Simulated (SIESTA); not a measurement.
Runs of SIESTA 5.4.2 on TiPbO3. All rows change the cell; the cell of one of them follows. The typed cell holds 5 atoms: a = 3.981 Å, b = 3.974 Å, c = 3.956 Å, α = 88.53°, β = 91.27°, γ = 88.40°. The cell comes from a database or a generator and needn't be the stable form of this composition.

| task | level | potentials or basis | spin | cell | k mesh | optimiser | force tolerance | mixer | mixing weight | mixing history | energy shift | other keys | gap on the mesh (eV) | pressure (GPa) |
| --- | --- | --- | --- | --- | --- | --- | --- | --- | --- | --- | --- | --- | --- | --- |
| band structure | PBE-libxc | PseudoDojo 0.4 standard (PBE files), TZP (energy shift 0.005 Ry) | off | cell strained at random at fixed volume | 7 × 7 × 7 | - | - | - | - | - | 0.005 Ry | - | 1.67 | -0.4 |
| relaxation of cell and atoms | LDA-PZ | PseudoDojo 0.4 standard (PBE files, fully relativistic), DZP (energy shift 0.01 Ry) | non-collinear, zero start, SOC | relaxed from: cell strained at random at fixed volume | 5 × 5 × 5 | Broyden | 0.02 eV/Å | Pulay | 0.1 | 5 | 0.01 Ry | mixer = Pulay; weight = 0.1; history = 5; pp_xc = pbe | 1.79 | 0.0 |
| single point | PBE | PseudoDojo 0.4 standard (PBE files), DZP (energy shift 0.002 Ry) | off | atoms moved at random, drawn with an rms of 0.05 Å | 7 × 7 × 7 | - | - | - | - | - | 0.002 Ry | - | 1.78 | 1.8 |
| single point | RGE2 | PseudoDojo 0.5 standard with PseudoDojo 0.4 standard (PBE files), DZP (energy shift 0.002 Ry) | off | volume scaled by 1.25 | 6 × 6 × 6 | - | - | - | - | - | 0.002 Ry | - | 1.31 | -25.3 |
| single point | RGE2 | PseudoDojo 0.5 standard with PseudoDojo 0.4 standard (PBE files), DZP (energy shift 0.002 Ry) | off | volume scaled by 1.25 | 7 × 7 × 7 | - | - | - | - | - | 0.002 Ry | - | (a) | -25.3 |

Alike in all rows: smearing fermi-dirac 0.05 eV; grid cutoff 800 Ry.

Task: Fill in the values left out.

Result: (a) 1.36.

Caveats: semicore shells carry a single zeta, which can move pressures by several GPa and volumes by a few percent; the basis of atomic orbitals isn't converged, which shifts pressures, moduli and gaps; spin-orbit coupling is left out, which as a rule narrows the gap of such compounds by several tenths of an eV (some runs); the potentials were made for another functional, which shifts forces and pressure (some runs); an odd mesh through Γ misses points on the zone boundary, where band edges often lie (some runs); the mesh misses the band edges, which the band path finds closer together (some runs).

A k mesh can miss the band edges, and rows without SOC leave out spin-orbit coupling on Pb.

Wall-clock times with 5 atoms in the input: PBE-libxc band structure, 2.3 min; RGE2 single point (2 runs), 2.4 to 2.5 min each; PBE single point, 2.6 min; LDA-PZ cell relaxation with spin-orbit coupling, 19 min. They ran on one thread of Arm Neoverse V2 or Intel Xeon Platinum 8488C (Sapphire Rapids). Launch command of the longest: `siesta TiPbO3.fdf > TiPbO3.out 2>&1`. This isn't a like-for-like benchmark. The hosts were shared with other jobs.
